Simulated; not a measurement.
## From a trial cell to the properties of LuHg in the CsCl-type structure

**What was measured.** A cell as deposited of cubic LuHg (space group Pm-3m), temperature not stated, from the Crystallography Open Database (1984), has a = 3.607 Å and 23.46 Å³/atom.

Level of theory: DFT, PBEsol, scalar-relativistic, no spin polarisation; plane waves to 420 eV with PAW datasets, Γ-centred 8×8×8 mesh, 0.05 eV Gaussian smearing; PAW files: the program's generated set soft_2.

The start was a prototype's sites filled with these elements; the Crystallography Open Database holds the compound in this structure.

The start, 1 % over the database's volume:

```
Lu Hg
1.0
     3.61898    0.00000    0.00000
     0.00000    3.61898    0.00000
     0.00000    0.00000    3.61898
Lu Hg
1 1
Direct
  0.00000 0.00000 0.00000
  0.50000 0.50000 0.50000
```

The first steps of the search for zero pressure:

```
run   level  k-mesh        kind  V (Å³/atom)  P (GPa)  gap on the mesh (eV)
  1  PBEsol   8×8×8  fixed cell        23.70     -2.0                 metal
```

**Question.** At which volume does PBEsol reach zero pressure?

**Answer.** 23.10 Å³/atom, about 2.5 % under the start.

The steps that followed:

```
run   level  k-mesh        kind  V (Å³/atom)  P (GPa)  E − E(final) (meV/atom)  gap on the mesh (eV)
  2  PBEsol   8×8×8  fixed cell        23.39     -1.0                      0.9                 metal
  3  PBEsol   8×8×8  fixed cell        23.10      0.0                      0.0                 metal
```

Cell and atoms are those of this level's equilibrium.

The final structure (symmetry read at 0.01 Å). Symmetry: Pm-3m, No. 221, cubic system. The conventional cell has a = 3.588 Å, b = 3.588 Å, c = 3.588 Å, α = 90.00°, β = 90.00°, γ = 90.00°. Around Lu (site symmetry m-3m) lie 8 Hg at 3.11 Å. Hg (site symmetry m-3m) is surrounded by 8 Lu at 3.11 Å. (Neighbours are counted to 15 % beyond the shortest distance.)

At the final geometry the gap, band path included, is zero (metallic). The equation of state gives B0 = 83 GPa and B0′ = 5.0. Against the elements' standard states, run alike and uncorrected, the formation energy is -0.53 eV/atom. 

**What lies behind the numbers.**

The calculation's cell holds 45 valence electrons, an odd number. Without magnetic order each band takes two, so one stays part-filled and the crystal must be a metal. (Only strong correlation, outside this picture, could make a Mott insulator of it.)

**Comparison.** The computed cell (3.588 Å, 23.10 Å³/atom) differs from the database's by −1.5 % in volume, about −0.5 % in length. PBEsol was built to cure PBE's overestimate of volumes, and the static lattice lacks thermal expansion. Spin–orbit coupling, left out, also moves the volume of such heavy elements' compounds.

No spin–orbit coupling, a notable omission for heavy elements.

Time and hardware: 8 of the runs behind this (PBEsol single point; inputs of 2 atoms) needed 1.2 to 4.3 s of wall time each (median 1.5 s), on 4 threads (processor not recorded). Launch command: `dft run input.yaml --threads 4 --pin off --max-ram 4096MiB --backend cpu --events-out ev --progress --plain --runs-dir out`. The program was a development build.
